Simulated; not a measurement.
# K3NbHOF7: core levels

Wanted: core-level energies of K3NbHOF7, as photoemission would probe them. The cell is an entry of the Crystallography Open Database (COD). Planned: a relaxation, then the dielectric response, then core holes.

Computed with an electronic-structure code (DFT, PBE, plane-wave PAW, default files, scalar-relativistic, unless a step's input says otherwise).

## 1. Starting point

It takes space group C2/c (No. 15, monoclinic). Conventional cell: a = 8.840 Å, b = 14.050 Å, c = 6.830 Å, α = 90.00°, β = 93.43°, γ = 90.00°. K (site symmetry 1) is surrounded by 6 F at 2.68 to 2.87 Å and 1 O at 2.81 Å. K (site symmetry 2) is surrounded by 6 F at 2.59 to 2.82 Å and 2 H at 2.82 Å. Around Nb (site symmetry 2) lie 5 F at 1.85 to 1.86 Å and 1 O at 1.88 Å. H (site symmetry -1) has 2 F at 1.16 Å as nearest neighbours. O (site symmetry 2) has 1 Nb at 1.88 Å as nearest neighbours. Around F (site symmetry 1) lie 1 H at 1.16 Å. F (site symmetry 2) is surrounded by 1 Nb at 1.85 Å. Around F (site symmetry 1) lie 1 Nb at 1.86 Å. Only part of the 9 independent sites is listed.

Structure file:

```
CELL_PARAMETERS angstrom
4.42000 -7.02500 0.00000
4.42000 7.02500 0.00000
-0.40863 0.00000 6.81776
ATOMIC_POSITIONS crystal
K 0.88300 0.68300 0.79000
K 0.31700 0.11700 0.71000
K 0.11700 0.31700 0.21000
K 0.68300 0.88300 0.29000
K 0.66000 0.34000 0.25000
K 0.34000 0.66000 0.75000
Nb 0.17800 0.82200 0.25000
Nb 0.82200 0.17800 0.75000
H 0.50000 0.50000 0.00000
H 0.50000 0.50000 0.50000
O 0.04400 0.95600 0.25000
O 0.95600 0.04400 0.75000
F 0.65000 0.59000 0.48000
F 0.41000 0.35000 0.02000
F 0.35000 0.41000 0.52000
F 0.59000 0.65000 0.98000
F 0.31000 0.69000 0.25000
F 0.69000 0.31000 0.75000
F 0.12800 0.77200 0.51000
F 0.22800 0.87200 0.99000
F 0.87200 0.22800 0.49000
F 0.77200 0.12800 0.01000
F 0.97300 0.61700 0.17000
F 0.38300 0.02700 0.33000
F 0.02700 0.38300 0.83000
F 0.61700 0.97300 0.67000
```

## 2. Relaxation of the positions

input.yaml

```yaml
crystal:
  lattice:
    - [4.42, -7.025, 0.0]
    - [4.42, 7.025, 0.0]
    - [-0.4086323608, 0.0, 6.8177649999]
  atoms:
    - { symbol: K, position: [0.883, 0.683, 0.79] }
    - { symbol: K, position: [0.317, 0.117, 0.71] }
    - { symbol: K, position: [0.117, 0.317, 0.21] }
    - { symbol: K, position: [0.683, 0.883, 0.29] }
    - { symbol: K, position: [0.66, 0.34, 0.25] }
    - { symbol: K, position: [0.34, 0.66, 0.75] }
    - { symbol: Nb, position: [0.178, 0.822, 0.25] }
    - { symbol: Nb, position: [0.822, 0.178, 0.75] }
    - { symbol: H, position: [0.5, 0.5, 0.0] }
    - { symbol: H, position: [0.5, 0.5, 0.5] }
    - { symbol: O, position: [0.044, 0.956, 0.25] }
    - { symbol: O, position: [0.956, 0.044, 0.75] }
    - { symbol: F, position: [0.65, 0.59, 0.48] }
    - { symbol: F, position: [0.41, 0.35, 0.02] }
    - { symbol: F, position: [0.35, 0.41, 0.52] }
    - { symbol: F, position: [0.59, 0.65, 0.98] }
    - { symbol: F, position: [0.31, 0.69, 0.25] }
    - { symbol: F, position: [0.69, 0.31, 0.75] }
    - { symbol: F, position: [0.128, 0.772, 0.51] }
    - { symbol: F, position: [0.228, 0.872, 0.99] }
    - { symbol: F, position: [0.872, 0.228, 0.49] }
    - { symbol: F, position: [0.772, 0.128, 0.01] }
    - { symbol: F, position: [0.973, 0.617, 0.17] }
    - { symbol: F, position: [0.383, 0.027, 0.33] }
    - { symbol: F, position: [0.027, 0.383, 0.83] }
    - { symbol: F, position: [0.617, 0.973, 0.67] }
kpoints:
  mp_grid: { grid: [3, 3, 3] }
scf:
  occupations: { method: fermi_dirac, width: 0.02 }
hamiltonian:
  xc: pbe
  pseudopotentials: { kind: paw }
output:
  forces: true
  stress: true
  populations: true
  efg:
    quadrupole_moments_barn: { K: 0.0603, Nb: -0.32, H: 0.00285783, O: -0.02558 }
    contact_densities: true
  write_density: true
  write_potential: true
  elf: true
  volumetric_format: npy
relax:
  f_tol: 0.02
  max_steps: 60
```

Launch:

```console
$ dft run input.yaml --threads 4 --pin off --max-ram 8192MiB --backend cpu --events-out ev --progress --plain --runs-dir out
```

Standard output:

```text
[... 1 line left out ...]
Warning: RAYON_NUM_THREADS=4 ignored (pool sized by the plan → 4); use --threads N
Nb: output.efg is read without spin–orbit coupling, which moves field gradients at and beside such atoms by some per cent and up to a factor of two; PAW files take it under magnetization.noncollinear and magnetization.spin_orbit
Engine: dft, x86_64-unknown-linux-gnu
Pseudopotentials: kind: paw
Pseudopotential: K, paw, valence charge 9, recommended cutoff 420 eV (normal), K.paw
Pseudopotential: Nb, paw, valence charge 13, recommended cutoff 420 eV (normal), Nb.paw
Pseudopotential: H, paw, valence charge 1, recommended cutoff 420 eV (normal), H.paw
Pseudopotential: O, paw, valence charge 6, recommended cutoff 420 eV (normal), O.paw
Pseudopotential: F, paw, valence charge 7, recommended cutoff 420 eV (normal), F.paw
Functional definition: PBE
  parameter kappa = 0.804
  parameter beta = 0.06672455060314922
  exchange = pbe_x(kappa = kappa, mu = beta*pi^2/3)
  correlation = pbe_c(beta = beta)
Crystal: 26 atoms, lattice volume = 423.390 Å³
Basis set: ecut = 420 eV, 8253 PW (Γ), exchange–correlation on 120×120×96 points (8 copies of the dense FFT grid, shifted against one another)
Bands: 122, of which v1, the nominal top of the filled ones, is band 96 counted from 1 (95 counted from 0)
Symmetry: 4 space group operations
Space group: C2/c (ITA 15), of the structure as read, at distance tolerance 7.5e-5 Å
k-points: 10 of 27
Non-local potential: K, projectors of the file, l = 0: 3, l = 1: 2, l = 2: 2
Non-local potential: Nb, projectors of the file, l = 0: 3, l = 1: 2, l = 2: 2, l = 3: 1
Non-local potential: H, projectors of the file, l = 0: 2, l = 1: 1
Non-local potential: O, projectors of the file, l = 0: 2, l = 1: 2, l = 2: 1
Non-local potential: F, projectors of the file, l = 0: 2, l = 1: 2, l = 2: 1
PAW form: soft (Blöchl's): semilocal exchange-correlation on the pseudo side does not see the compensation charge
PAW one-centre angular grid: K, 110 points (default); XC on 64 Gauss nodes
PAW one-centre angular grid: Nb, 590 points (default); XC on 64 Gauss nodes
PAW one-centre angular grid: H, 110 points (default); XC on 64 Gauss nodes
PAW one-centre angular grid: O, 110 points (default); XC on 64 Gauss nodes
PAW one-centre angular grid: F, 110 points (default); XC on 64 Gauss nodes
Initial density: superposition of atomic densities (neutral atoms: chi_scale 0, normalization atom), corrected by the library's trained network
Initial wavefunctions: pseudopotential atomic-orbital guess
Functional: x = pbe(κ = 0.804, μ = 0.2195149727645171), c = pbe(β = 0.06672455060314922)
SCF iter   1: F=—  HF=-30840.725659 eV  |F-HF|=—  |Δ(HF+E_count)|=         —  Δρ=3.50e-3  dr2=6.01e-2  ethr=1.77e-3  ⟨swp⟩=6.5  Hψ=4931  notcnv=0  defer=46
preconditioner: auto → Resta (q_TF=auto, 2.391 Å⁻¹)  ε∞=3.1  [insulator: Δε(μ)=3.468 eV  Ē_g=16.078 eV  σ=0.020 eV  W_gap=1.00  n_scr=92 (ndim 8)  ℏωp=23.1 eV  f_vac=0.200  D(μ)=0.00/eV (n_scr^D=0)  ε∞_Penn≈3.1]
SCF iter   2: F=—  HF=-30840.735284 eV  |F-HF|=—  |Δ(HF+E_count)|=   9.62e-3  Δρ=3.22e-3  dr2=4.66e-2  ethr=3.13e-5  ⟨swp⟩=3.0  Hψ=2274  notcnv=0  defer=196
SCF iter   3: F=—  HF=-30840.728636 eV  |F-HF|=—  |Δ(HF+E_count)|=   6.65e-3  Δρ=7.81e-4  dr2=2.29e-3  ethr=2.43e-5  ⟨swp⟩=2.0  Hψ=1767  notcnv=0  defer=196
SCF iter   4: F=—  HF=-30840.728666 eV  |F-HF|=—  |Δ(HF+E_count)|=   3.00e-5  Δρ=3.15e-4  dr2=4.56e-4  ethr=1.19e-6  ⟨swp⟩=2.0  Hψ=1810  notcnv=0  defer=196
SCF iter   5: F=—  HF=-30840.728598 eV  |F-HF|=—  |Δ(HF+E_count)|=   6.87e-5  Δρ=9.54e-5  dr2=6.50e-5  ethr=2.38e-7  ⟨swp⟩=2.0  Hψ=1744  notcnv=0  defer=196
SCF iter   6: F=-30840.728599 eV  HF=-30840.728597 eV  |F-HF|=1.92e-6  |Δ(HF+E_count)|=   3.45e-7  Δρ=4.72e-5  dr2=6.56e-6  ethr=5.21e-9  ⟨swp⟩=10.1  Hψ=9369  notcnv=0
SCF 1 converged in 6 iterations: F = -30840.728599 eV  dr2 = 6.56e-6
relax step   1: F+E_penalty+E_count = -30840.72859926 eV  Δ(F+E_penalty+E_count) = +0.000e0 eV  max|allowed force component| = 8.974e0 eV/Å  Δτ_max = 0.0000 Å  (6 SCF iters, dr2 threshold 1.00e-5 eV, accepted)
[... 13 lines left out ...]
relax step   2: F+E_penalty+E_count = -30843.59725539 eV  Δ(F+E_penalty+E_count) = -2.869e0 eV  max|allowed force component| = 2.444e0 eV/Å  Δτ_max = 0.1950 Å  (8 SCF iters, dr2 threshold 1.00e-4 eV, accepted)
[... 20 lines left out ...]
relax step   4: F+E_penalty+E_count = -30843.97889353 eV  Δ(F+E_penalty+E_count) = -8.259e-2 eV  max|allowed force component| = 1.304e-1 eV/Å  Δτ_max = 0.1090 Å  (7 SCF iters, dr2 threshold 4.65e-5 eV, accepted)
[... 19 lines left out ...]
relax step   6: F+E_penalty+E_count = -30843.99199645 eV  Δ(F+E_penalty+E_count) = -2.786e-3 eV  max|allowed force component| = 2.839e-2 eV/Å  Δτ_max = 0.0237 Å  (7 SCF iters, dr2 threshold 5.77e-7 eV, accepted)
[... 21 lines left out ...]
relax step   8: F+E_penalty+E_count = -30843.99345895 eV  Δ(F+E_penalty+E_count) = +4.588e-5 eV  max|allowed force component| = 3.763e-2 eV/Å  Δτ_max = 0.0193 Å  (8 SCF iters, rejected (line search))
[... 9 lines left out ...]
relax step   9: F+E_penalty+E_count = -30843.99379409 eV  Δ(F+E_penalty+E_count) = -2.893e-4 eV  max|allowed force component| = 8.508e-3 eV/Å  Δτ_max = 0.0093 Å  (7 SCF iters, accepted)
NSCF: frozen V_eff on 10 k-points
[... 1 line left out ...]
SCF converged after 7 iterations
Free energy (F): -30843.993794 eV
Harris-Foulkes:  -30843.993794 eV  (|F-HF|=2.13e-8)
Internal energy: -30843.993794 eV  (E = F + TS)
E sigma→0 (E₀):  -30843.993794 eV
Fermi energy:    3.540129 eV
--- Per-component energies (eV) ---
[... 14 lines left out ...]
--- Forces (eV/Å), atoms counted from 1 ---
  atom   1  K      0.00111417     0.00038310    -0.00026038
  atom   2  K     -0.00111417     0.00038310     0.00026038
  atom   3  K     -0.00111417    -0.00038310     0.00026038
  atom   4  K      0.00111417    -0.00038310    -0.00026038
  atom   5  K     -0.00000000    -0.00036917     0.00000000
  atom   6  K      0.00000000     0.00036917     0.00000000
[... 20 lines left out ...]
  max |Σ_I F_I| component: 4.34e-19 eV/Å
--- Stress (GPa, compression-positive) ---
        1.508378       0.000000      -0.084696
        0.000000       1.447364       0.000000
       -0.084697       0.000000       1.668802
  P = ⅓ Tr σ = 1.5415 GPa (15.415 kbar)
--- PAW observables at the nuclei: V_zz in 10²¹ V/m², potentials from the cell's mean, atoms counted from 1 ---
  atom   1  K  V_zz =    -1.337337   η = 0.0817   by run symmetry: allowed   C_q = -1.9499 MHz
            electrostatic potential = -2064.114800 V   contact ρ = 34766.458660 e/Å³
  atom   2  K  V_zz =    -1.337337   η = 0.0817   by run symmetry: allowed   C_q = -1.9499 MHz
            electrostatic potential = -2064.114800 V   contact ρ = 34766.458660 e/Å³
  atom   3  K  V_zz =    -1.337337   η = 0.0817   by run symmetry: allowed   C_q = -1.9499 MHz
            electrostatic potential = -2064.114800 V   contact ρ = 34766.458660 e/Å³
  atom   4  K  V_zz =    -1.337337   η = 0.0817   by run symmetry: allowed   C_q = -1.9499 MHz
            electrostatic potential = -2064.114800 V   contact ρ = 34766.458660 e/Å³
  atom   5  K  V_zz =    +1.197201   η = 0.5170   by run symmetry: allowed   C_q = +1.7456 MHz
            electrostatic potential = -2063.889474 V   contact ρ = 34766.408001 e/Å³
  atom   6  K  V_zz =    +1.197201   η = 0.5170   by run symmetry: allowed   C_q = +1.7456 MHz
            electrostatic potential = -2063.889474 V   contact ρ = 34766.408001 e/Å³
  atom   7  Nb V_zz =   -15.649960   η = 0.1437   by run symmetry: allowed   C_q = +121.0926 MHz
            electrostatic potential = -6127.077306 V   contact ρ = 540930.517868 e/Å³
  atom   8  Nb V_zz =   -15.649960   η = 0.1437   by run symmetry: allowed   C_q = +121.0926 MHz
            electrostatic potential = -6127.077306 V   contact ρ = 540930.517868 e/Å³
  atom   9  H  V_zz =    +0.846395   η = 0.1859   by run symmetry: allowed   C_q = +0.0585 MHz
            electrostatic potential = -35.287092 V   contact ρ = 2.169428 e/Å³
  atom  10  H  V_zz =    +0.846395   η = 0.1859   by run symmetry: allowed   C_q = +0.0585 MHz
            electrostatic potential = -35.287092 V   contact ρ = 2.169428 e/Å³
  atom  11  O  V_zz =    -5.312145   η = 0.0487   by run symmetry: allowed   C_q = +3.2857 MHz
            electrostatic potential = -618.893169 V   contact ρ = 2160.043655 e/Å³
  atom  12  O  V_zz =    -5.312145   η = 0.0487   by run symmetry: allowed   C_q = +3.2857 MHz
            electrostatic potential = -618.893169 V   contact ρ = 2160.043655 e/Å³
  atom  13  F  V_zz =   +10.430956   η = 0.0960   by run symmetry: allowed
            electrostatic potential = -735.384618 V   contact ρ = 3126.800573 e/Å³
  atom  14  F  V_zz =   +10.430956   η = 0.0960   by run symmetry: allowed
            electrostatic potential = -735.384618 V   contact ρ = 3126.800573 e/Å³
  atom  15  F  V_zz =   +10.430956   η = 0.0960   by run symmetry: allowed
            electrostatic potential = -735.384618 V   contact ρ = 3126.800573 e/Å³
  atom  16  F  V_zz =   +10.430956   η = 0.0960   by run symmetry: allowed
            electrostatic potential = -735.384618 V   contact ρ = 3126.800573 e/Å³
  atom  17  F  V_zz =    +2.372935   η = 0.0535   by run symmetry: allowed
            electrostatic potential = -735.821705 V   contact ρ = 3127.344462 e/Å³
  atom  18  F  V_zz =    +2.372935   η = 0.0535   by run symmetry: allowed
            electrostatic potential = -735.821705 V   contact ρ = 3127.344462 e/Å³
  atom  19  F  V_zz =    +5.056166   η = 0.7440   by run symmetry: allowed
            electrostatic potential = -734.524135 V   contact ρ = 3127.513763 e/Å³
  atom  20  F  V_zz =    +5.056166   η = 0.7440   by run symmetry: allowed
            electrostatic potential = -734.524135 V   contact ρ = 3127.513763 e/Å³
  atom  21  F  V_zz =    +5.056166   η = 0.7440   by run symmetry: allowed
            electrostatic potential = -734.524135 V   contact ρ = 3127.513763 e/Å³
  atom  22  F  V_zz =    +5.056166   η = 0.7440   by run symmetry: allowed
            electrostatic potential = -734.524135 V   contact ρ = 3127.513763 e/Å³
  atom  23  F  V_zz =    +4.886569   η = 0.8126   by run symmetry: allowed
            electrostatic potential = -734.566008 V   contact ρ = 3127.654839 e/Å³
  atom  24  F  V_zz =    +4.886569   η = 0.8126   by run symmetry: allowed
            electrostatic potential = -734.566008 V   contact ρ = 3127.654839 e/Å³
  atom  25  F  V_zz =    +4.886569   η = 0.8126   by run symmetry: allowed
            electrostatic potential = -734.566008 V   contact ρ = 3127.654839 e/Å³
  atom  26  F  V_zz =    +4.886569   η = 0.8126   by run symmetry: allowed
            electrostatic potential = -734.566008 V   contact ρ = 3127.654839 e/Å³
--- Band table (eV; the first three rows and the last of 10) ---
[... 4 lines left out ...]
--- Relaxed structure (9 steps of the walk, 8 accepted, 0 SCFs on fresh bases) ---
  F+E_penalty+E_count = -30843.99379409 eV   max|allowed force component| = 8.508e-3 eV/Å
  atoms:
    - { symbol: K, position: [0.8736191467871273, 0.6730759417278367, 0.7794118297816596] }
    - { symbol: K, position: [0.32692405827216336, 0.12638085321287268, 0.7205881702183404] }
    - { symbol: K, position: [0.12638085321287265, 0.3269240582721634, 0.22058817021834054] }
    - { symbol: K, position: [0.6730759417278368, 0.8736191467871274, 0.27941182978165946] }
    - { symbol: K, position: [0.6555439873343768, 0.3444560126656232, 0.25] }
    - { symbol: K, position: [0.34445601266562315, 0.6555439873343769, 0.75] }
    - { symbol: Nb, position: [0.1670160025345965, 0.8329839974654035, 0.25] }
    - { symbol: Nb, position: [0.8329839974654035, 0.16701600253459647, 0.75] }
    - { symbol: H, position: [0.5, 0.5, -2.446554468084384e-21] }
    - { symbol: H, position: [0.49999999999999994, 0.49999999999999994, 0.5] }
    - { symbol: O, position: [0.04207964024211068, 0.9579203597578894, 0.25] }
    - { symbol: O, position: [0.9579203597578894, 0.042079640242110646, 0.75] }
    - { symbol: F, position: [0.643577906487131, 0.6030022767341725, 0.47935173567328604] }
    - { symbol: F, position: [0.39699772326582744, 0.35642209351286896, 0.020648264326713947] }
    - { symbol: F, position: [0.35642209351286896, 0.39699772326582744, 0.520648264326714] }
    - { symbol: F, position: [0.6030022767341726, 0.6435779064871311, 0.9793517356732862] }
    - { symbol: F, position: [0.3163120753454181, 0.683687924654582, 0.25] }
    - { symbol: F, position: [0.683687924654582, 0.31631207534541805, 0.75] }
    - { symbol: F, position: [0.14181028082664357, 0.776373059348584, 0.5301520366097139] }
    - { symbol: F, position: [0.22362694065141592, 0.8581897191733565, 0.969847963390286] }
    - { symbol: F, position: [0.8581897191733564, 0.2236269406514159, 0.4698479633902861] }
    - { symbol: F, position: [0.776373059348584, 0.1418102808266435, 0.03015203660971391] }
    - { symbol: F, position: [0.9667634229503285, 0.5993237892333448, 0.17549870961691666] }
    - { symbol: F, position: [0.40067621076665516, 0.03323657704967127, 0.3245012903830834] }
    - { symbol: F, position: [0.03323657704967127, 0.4006762107666552, 0.8245012903830834] }
    - { symbol: F, position: [0.5993237892333447, 0.9667634229503286, 0.6754987096169166] }
--- Löwdin populations: 26 sites ---
  site symbol       q [e]
[... 26 lines left out ...]
  spilling = 0.004012 (of n_electrons = 192.000000)
```

It took 1.7 min on 4 threads of Intel Xeon at 2.70GHz, shared host; peak memory 1.6 GiB.

Step by step:

```
        step  energy change (eV)  largest force component (eV/Å)
           1              0.0000                           8.974
           2             -2.8687                           2.444
           3             -3.1677                           0.792
           4             -3.2503                           0.130
           5             -3.2606                           0.096
           6             -3.2634                           0.028
           7             -3.2649                           0.020
8 (rejected)             -3.2649                           0.038
           9             -3.2652                           0.009
```

Atom 20 and its like (F) moved farthest, 0.169 Å; the mean move was 0.111 Å.

State: gap on the mesh 4.39 eV, largest force 0.009 eV/Å, pressure 1.5 GPa.

Site by site (atoms counted from 1):

| site | atoms | first shell | V_zz (10²¹ V/m²) | η | C_Q (MHz) |
| --- | --- | --- | --- | --- | --- |
| K1 | 1, 2, 3, 4 | 7 F at 2.59–3.09 Å, 1 O at 2.85 Å | -1.34 | 0.08 | -1.95 (³⁹K) |
| K5 | 5, 6 | 6 F at 2.61–2.74 Å | 1.20 | 0.52 | 1.75 (³⁹K) |
| Nb | 7, 8 | 1 O at 1.76 Å, 5 F at 1.97–2.10 Å | -15.65 | 0.14 | 121 (⁹³Nb) |
| H | 9, 10 | 2 F at 1.14 Å, angle 180° | 0.85 | 0.19 | 0.058 (²H) |
| O | 11, 12 | 1 Nb at 1.76 Å; also 2 K at 2.85 Å | -5.31 | 0.05 | 3.29 (¹⁷O) |
| F13 | 13, 14, 15, 16 | 1 H at 1.14 Å; also 4 K at 2.59–3.31 Å | 10.43 | 0.10 | – |
| F17 | 17, 18 | 1 Nb at 2.10 Å; also 2 K at 2.68 Å | 2.37 | 0.05 | – |
| F19 | 19, 20, 21, 22 | 1 Nb at 1.98 Å; also 3 K at 2.70–2.87 Å | 5.06 | 0.74 | – |
| F23 | 23, 24, 25, 26 | 1 Nb at 1.97 Å; also 3 K at 2.61–3.09 Å | 4.89 | 0.81 | – |

C_Q = eQV_zz/h, which is 24.18 MHz for Q = 1 b and V_zz = 10²¹ V/m²; η = (V_xx − V_yy)/V_zz. Q values from Pyykkö, Mol. Phys. 116, 1328 (2018). A dash under C_Q marks elements without a common quadrupolar isotope.

Direction of the V_zz axis (Cartesian unit vector):

```
site  atom      x      y      z
  K1     1   0.97  -0.20  -0.16
  K5     5  -0.21   0.00   0.98
  Nb     7   0.00   1.00   0.00
   H     9   0.95   0.26  -0.14
   O    11   0.00   1.00   0.00
 F13    13   0.96  -0.25  -0.12
 F17    17   0.00   1.00   0.00
 F19    19  -0.25  -0.12   0.96
 F23    23   0.97   0.11   0.22
```

Density in a lattice plane of the grid's cell (edges 8.30 and 8.30 Å, at 0.250 of the third edge), which holds K and Nb and O and F.

Ten even steps from '0' (0.01 e/Å³) to '9' (11.66 e/Å³):
```
464100000000000011100001
231133200000000233100001
001344200000001332100000
002443100000001210000000
001220013200000000000000
000000179300000000000000
100000375100000000000001
200000110000000000000012
000000000000000000000011
000000000000000000000000
000000000000000000000000
000121000000000132100000
002331000000001333100000
013320000000002331000000
011100000000001100000000
000000000000000000000000
000000000000000000000000
000000000000000000000000
000000000121000000000000
143100001210000000000000
```
Columns run along the first of these edges and rows up along the second, over one cell in 24 and 20 even steps from the bottom left corner. Atoms in the plane (fractional): K at (0.66, 0.34), Nb at (0.17, 0.83), O at (0.04, 0.96), F at (0.32, 0.68).

ELF in the same plane.

Ten even steps from '0' (0.00) to '9' (0.88):
```
837734326763004999981069
886488831100039988980179
845736830110069989950268
238758525651069999610134
027884378983047874100000
532213876882001100000024
873017878861000000000478
973027898620000000002788
851002442000000000002789
400000000000000024300466
003787510000002799840011
069999820000038999970000
599899710000189869960000
899899400000499899710001
899995100000389996100001
577520000000025530000001
000000000344100000000000
135542004788620000000000
899873038998720000000004
988961038898400268861039
```
Columns run along the first of these edges and rows up along the second, over one cell in 24 and 20 even steps from the bottom left corner. Atoms in the plane (fractional): K at (0.66, 0.34), Nb at (0.17, 0.83), O at (0.04, 0.96), F at (0.32, 0.68).

Both are smooth fields of the valence electrons: close to the nuclei they are not physical.

The highest ELF values outside the cores: 0.88 beside O, off the lines to its neighbours, 0.6 Å from O; 0.84 in the shell around F, 0.6 Å from F; 0.82 beside F, off the lines to its neighbours, 0.6 Å from F.

(Continued in part 2 of 3.)
